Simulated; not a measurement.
# Formation energy of EuPtAs

Computed with an electronic-structure code (plane waves, PAW, 420 eV cutoff): PBE, scalar-relativistic, collinear spin, 10×10×10 k-mesh, Gaussian smearing of 0.05 eV; PAW files: the program's generated set soft_2.

The chain of runs began from a structure of the Materials Project database, expanded in volume; all values here are this work's own. Such entries can be computed or ordered models and not known phases.

The structure is tetragonal, space group I4_1md (No. 109). The conventional cell has a = 4.229 Å, b = 4.229 Å, c = 15.114 Å, α = 90.00°, β = 90.00°, γ = 90.00°. As (site symmetry 2mm) is surrounded by 3 Pt at 2.48 to 2.49 Å. Eu (site symmetry 2mm) has 6 As at 3.23 to 3.31 Å and 6 Pt at 3.24 to 3.29 Å as nearest neighbours. Pt (site symmetry 2mm) is surrounded by 3 As at 2.48 to 2.49 Å. (Neighbours are counted to 15 % beyond the shortest distance.)

The elements were computed in their standard states with the same datasets, cutoff and functional. The compound's run is ferromagnetic, with site spin moments Eu 6.68 μB. Total energies depend on the potentials used, so only differences within one code and one set of settings carry meaning.

Energy of the relaxed cell (6 atoms, smearing extrapolated to zero): -52297.922 eV. Elements, in eV/atom: As -4856.136, Eu -8766.469, Pt -12523.011.

**Question.** What is the formation energy?

**Answer.** [-52297.922 − (2 × -4856.136 + 2 × -8766.469 + 2 × -12523.011)] / 6 = -1.11 eV/atom, or -108 kJ per mole of atoms.

The value is for 0 K, without zero-point energy. A negative value shows stability against the elements alone, not against other compounds or structures.

Without a U the 4f levels of Eu lie too near the Fermi level, so their share of the states there, and what hangs on it, is overstated. Scalar-relativistic only: spin–orbit splittings of the heavy atoms' levels are missing. The run wasn't fully tested for a lower electronic state. Site moments are of spin, integrated over atomic spheres.

Run time: the run behind this (6 atoms in its input, 3 SCF iterations) took 93 s of wall time on 4 threads of AMD EPYC 9R45 (Zen 5), with a peak memory of 3.7 GiB. Launch command: `dft run input.yaml --threads 4 --pin off --max-ram 7168MiB --backend cpu --events-out ev --progress --plain --runs-dir out`. The host was shared, and the program was a development build.
